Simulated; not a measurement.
# MoS2: equation of state with r2SCAN

The system is MoS2.

```
Mo S
1.0
     3.22746    0.00000    0.00000
    -1.61373    2.79507    0.00000
     0.00000    0.00000    6.31247
Mo S
1 2
Cartesian
  0.0000 0.0000 3.1562
  1.6137 0.9317 4.7008
  0.0000 1.8634 1.6117
```

Measurements of this composition are mostly on another form, of space group No. 194.

```json
{
 "Program": "unnamed code",
 "Task": "equation of state",
 "Functional": "r2SCAN",
 "Potentials or basis": "all-electron LAPW, scalar-relativistic",
 "Basis error allowed": "0.002 eV/atom",
 "k mesh": "9 × 9 × 4",
 "Occupations": "fermi-dirac, width 0.05 eV",
 "Spin": "no spin polarisation"
}
```

```
Equilibrium volume                        : 18.98 Å³/atom
Bulk modulus at fixed shape and positions : 137 GPa
Pressure derivative of the bulk modulus   : 4.3
```

Energy against volume, from the lowest point:
```
volume (Å³/atom)  energy (meV/atom)
          17.843              32.40
          18.222              13.82
          18.602               3.30
          18.982               0.00
          19.361               3.20
          19.741              12.22
          20.120              26.50
```

All runs of the series together: 71 s on 2 threads of Arm Neoverse V2, with other jobs on the host.

Caveat: the cell was scaled at fixed shape and fractional positions, which overstates the stiffness of a crystal with free parameters, most of all of layers and chains.
